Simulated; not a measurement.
Runs of the program on LiF (Griceite). The structure is cubic, space group Fm-3m (No. 225). Conventional cell: a = 4.028 Å, b = 4.028 Å, c = 4.028 Å, α = 90.00°, β = 90.00°, γ = 90.00°. F (site symmetry m-3m) is surrounded by 6 Li at 2.01 Å. Li (site symmetry m-3m) is surrounded by 6 F at 2.01 Å.

```csv
task,level,potentials or basis,k mesh,cutoff (eV),basis error allowed,gap on the mesh (eV),pressure (GPa),V0 of scaled cells (Å³/atom),B0 (GPa)
single point,HSE06,all-electron PAW datasets made for the crystal,8 × 8 × 8,430,-,11.37,-1.0,-,-
single point,PBE,all-electron PAW datasets made for the crystal,8 × 8 × 8,380,-,9.07,2.0,-,-
single point,PBE0,all-electron PAW datasets made for the crystal,8 × 8 × 8,430,-,12.13,-1.2,-,-
band structure,PBE,"all-electron LAPW, scalar-relativistic",11 × 11 × 11,288,0.001 eV/atom,9.07,2.0,-,-
band structure,r2SCAN,"all-electron LAPW, scalar-relativistic",11 × 11 × 11,288,0.001 eV/atom,(b),-2.1,-,-
band structure,LDA,"all-electron LAPW, scalar-relativistic",11 × 11 × 11,286,0.001 eV/atom,8.82,-6.4,-,-
equation of state,PBEsol,"all-electron LAPW, scalar-relativistic",11 × 11 × 11,-,0.001 eV/atom,-,-,8.03,(c)
band structure,PBEsol,"all-electron LAPW, scalar-relativistic",11 × 11 × 11,287,0.001 eV/atom,8.90,-1.2,-,-
equation of state,r2SCAN,"all-electron LAPW, scalar-relativistic",11 × 11 × 11,-,0.001 eV/atom,-,-,(a),78
```

Alike in all rows: no spin polarisation; cell as given; smearing fermi-dirac 0.05 eV.

Problem. Estimate the missing entries.

Solution. (a) 7.94; (b) 10.06; (c) 73.

A k mesh can miss the band edges.

The runs don't all hold the same shells in valence.

Timing: 9 timed runs behind this (inputs of 2 atoms) took 2.3 s to 3.5 min of wall time each (median 10 s), on one thread of AMD EPYC 7R43 (Zen 3). Of these: PBE single point, 2.3 s; PBE band structure, 4.8 s; r2SCAN band structure, 7.9 s; PBEsol equation of state, 31 s; r2SCAN equation of state, 41 s; PBE0 single point, 3.5 min. The times give a sense of scale, and aren't a controlled comparison. The hosts were shared, and the program was a development build.
